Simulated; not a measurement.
Task: band-curvature effective masses by finite differences of BAs, space group F-43m, with the program's Python interface. Give the script and its output. Use (first run): PBEsol, PAW, cutoff 571 eV, 8×8×8 k-points, fixed occupations.

```
B As
1.0
     0.00000    2.38850    2.38850
     2.38850    0.00000    2.38850
     2.38850    2.38850    0.00000
B As
1 1
Cartesian
  0.0000 0.0000 0.0000
  1.1943 1.1943 1.1943
```

Script `run_mass.py`:
```python
"""Band curvature masses of BAs."""

import warnings

import dft as az
import numpy as np


def main() -> None:
    warnings.simplefilter("ignore", az.DeckWarning)

    vectors = np.array([
        [0.0, 2.3885, 2.3885],
        [2.3885, 0.0, 2.3885],
        [2.3885, 2.3885, 0.0],
    ])
    system = (
        az.Lattice.of(vectors)
        .atom("B", (0.0, 0.0, 0.0))
        .atom("As", (0.25, 0.25, 0.25))
    )

    calculation = (
        system.calculation()
        .functional("PBEsol")
        .basis(21 * az.Ha)
        .kpoints(mesh=(8, 8, 8))
        .occupations("fixed")
    )
    # step 1: where the edges lie on the mesh
    outcome = calculation.band_table().run(threads=1)
    report = outcome.report
    levels = np.array(report["eigenvalues_ev"])
    filled = round(report["n_electrons"] / 2)
    edges = {"top filled band": (filled - 1, levels[:, filled - 1].argmax()), "lowest empty band": (filled, levels[:, filled].argmin())}
    gap = levels[:, filled].min() - levels[:, filled - 1].max()
    print(f"gap on the mesh {gap:.3f} eV")
    if gap <= 0.05:
        print("no gap: band-edge masses have no meaning here")
        edges = {}
    reciprocal = 2 * np.pi * np.linalg.inv(outcome.lattice.cell_ang).T
    step = 0.01  # 1/A

    # m/m_e = (hbar^2/m_e) / (d2E/dk2), with hbar^2/m_e = 7.61996 eV A^2
    pairs = [(0, 1), (0, 2), (1, 2)]
    moves = [sign * axis for axis in np.eye(3) for sign in (-1, 1)]
    moves += [s1 * np.eye(3)[i] + s2 * np.eye(3)[j] for i, j in pairs for s1 in (1, -1) for s2 in (1, -1)]
    for name, (band, index) in edges.items():
        together = int(np.sum(np.abs(levels[index] - levels[index, band]) < 2e-3))
        print(name, "at k =", np.round(report["kpoints_frac"][index], 4), f"E = {levels[index, band]:.4f} eV, degeneracy {together}")
        centre = np.array(report["kpoints_frac"][index]) @ reciprocal
        points = [centre] + [centre + step * move for move in moves]
        table = calculation.band_structure(points, intervals=1, cartesian=True).run(threads=1).band_structure().channels[0].eigenvalues_ev
        if together > 1:
            level = np.flatnonzero(np.abs(levels[index] - levels[index, band]) < 2e-3)
            along = (table[1, level] + table[2, level] - 2 * table[0, level]) / step ** 2
            print("  degenerate level, no single mass tensor; masses of its branches along x:", np.round(7.61996 / along, 3), "m_e")
            continue
        e = table[:, band]
        hessian = np.diag((e[1:7:2] + e[2:7:2] - 2 * e[0]) / step ** 2)
        for (i, j), (pp, pm, mp, mm) in zip(pairs, e[7:].reshape(3, 4)):
            hessian[i, j] = hessian[j, i] = (pp - pm - mp + mm) / (4 * step ** 2)
        curvatures, axes = np.linalg.eigh(hessian)
        slope = (e[2:7:2] - e[1:7:2]) / (2 * step)
        print("  slope (eV A):", np.round(slope, 3) + 0.0, "" if np.abs(slope).max() < 0.05 else "- no extremum here, so these are local curvatures and no band-edge masses")
        for curvature, axis in zip(curvatures, axes.T):
            print(f"  principal mass {7.61996 / curvature:8.3f} m_e along", np.round(axis, 2) + 0.0)


if __name__ == "__main__":
    main()
```

```console
$ python run_mass.py
gap on the mesh 1.101 eV
top filled band at k = [0. 0. 0.] E = 11.0352 eV, degeneracy 3
  degenerate level, no single mass tensor; masses of its branches along x: [-0.222 -0.23  -0.23 ] m_e
lowest empty band at k = [0.    0.375 0.375] E = 12.1358 eV, degeneracy 1
  slope (eV A): [-0.468  0.     0.   ] - no extremum here, so these are local curvatures and no band-edge masses
  principal mass    1.147 m_e along [1. 0. 0.]
  principal mass    0.209 m_e along [ 0.   -0.23 -0.97]
  principal mass    0.209 m_e along [ 0.    0.97 -0.23]
```

Caveats:
- Semilocal gaps usually lie well under measured ones.
- The computed bands are complete only to about 4.7 eV above the Fermi level.
- The structure is a deposited one; some such entries were measured under pressure or heat, so a shift against it needn't be the functional's error alone.
- Levels are Kohn-Sham eigenvalues on this mesh, without spin-orbit coupling.
- The masses are finite-difference curvatures at extrema found on a coarse mesh, which needn't be the true band edges; a step that is long against the gap makes them too heavy. Negative values are curvatures of valence bands (the hole mass is their size). Spin-orbit coupling is left out, and light masses scale with the Kohn-Sham gap.
- The whole script took 6.4 s on 1 thread of Intel(R) Xeon(R) Processor @ 2.30GHz (shared host), peak memory 0.49 GiB.
